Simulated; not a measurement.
# FeO2: the effect of functional

Crystal: FeO2.

```
Fe O
1.0
     1.46532    0.84600    4.82068
    -1.46532    0.84600    4.82068
     0.00000   -1.69200    4.82068
Fe O
1 2
Cartesian
  0.0000 0.0000 7.2310
  0.0000 0.0000 3.3564
  0.0000 0.0000 11.1056
```

The cell comes from a database or a generator and needn't be the stable form of this composition.

The cell isn't the ideal one: volume scaled by 0.94.

Alike in all runs:

* Program: an electronic-structure code
* Task: single point
* Potentials or basis: all-electron LAPW, scalar-relativistic
* Cutoff: 405 eV (chosen from the basis error)
* Basis error allowed: 0.002 eV/atom
* k mesh: 10 × 10 × 10
* Occupations: fermi-dirac, width 0.05 eV
* Spin: collinear spin, ferromagnetic start
* Starting moments: [3.0, 0.0, 0.0] μB

```csv
functional,gap on the mesh (eV),pressure (GPa)
LDA,none,-23.8
PBEsol,none,-18.5
r2SCAN,?,?
```

Task: What does the run with functional r2SCAN give?

Result: gap on the mesh 0.40 eV; pressure -16.3 GPa.

Caveats: a cell with one magnetic atom can't hold antiferromagnetic order, which such compounds often take; semilocal functionals often make such compounds metallic where correlation or magnetic order opens a gap, which also shifts bond lengths (some runs); forces of over 1 eV/Å show positions far from the minimum, so gaps and moduli don't describe the material at rest (some runs).

A k mesh can miss the band edges.

A gap of «none» marks a metal or a gap under the smearing width.

Wall-clock times with 3 atoms in the input: LDA single point, 14 s; PBEsol single point, 16 s; r2SCAN single point, 9.2 min. They ran on 4 threads of Intel Xeon Platinum 8488C (Sapphire Rapids). Launch command: `dft run input.yaml --threads 4 --pin off --max-ram 12288MiB --backend cpu --events-out ev --progress --plain --runs-dir out`. The times give a sense of scale, and aren't a controlled comparison. The hosts were shared, so the times are rough. The program was a development build.
